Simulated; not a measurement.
Crystal: HgS.

```
CELL_PARAMETERS angstrom
0.00000 2.79076 2.79076
2.79076 0.00000 2.79076
2.79076 2.79076 0.00000
ATOMIC_POSITIONS crystal
Hg 0.00000 0.00000 0.00000
S 0.50000 0.50000 0.50000
```

Measurements of this composition are mostly on another form, of space group No. 152.

Base run:

| Item | Value |
| --- | --- |
| Program | unnamed code |
| Functional | PBE |
| Potentials or basis | built-in PAW |
| Cutoff | 420 eV (not typed: the program's choice for these potentials) |
| k mesh | 8 × 8 × 8 |
| Occupations | gaussian, width 0.1 eV |
| Spin | no spin polarisation |

Its results: band gap on the k mesh none (metal or under the smearing width); pressure -0.6 GPa.

Question: The run is repeated on the same cell with these changes: functional from PBE to LDA; occupations from gaussian, width 0.1 eV to gaussian, width 0.02 eV. What comes out?

Answer: Band gap on the k mesh none (metal or under the smearing width); pressure -7.2 GPa.

Caveats: the PAW data sets come from PBE, with cores solved anew for the run's functional, which leaves a small shift of forces and pressure (some runs).

Wall-clock times with 2 atoms in the input: LDA single point, 0.75 s; PBE single point, 1.8 s. They ran on 2 threads of Intel Xeon Platinum 8488C (Sapphire Rapids). Each time covers all that its run computed. The hosts were shared, and the program was a development build.
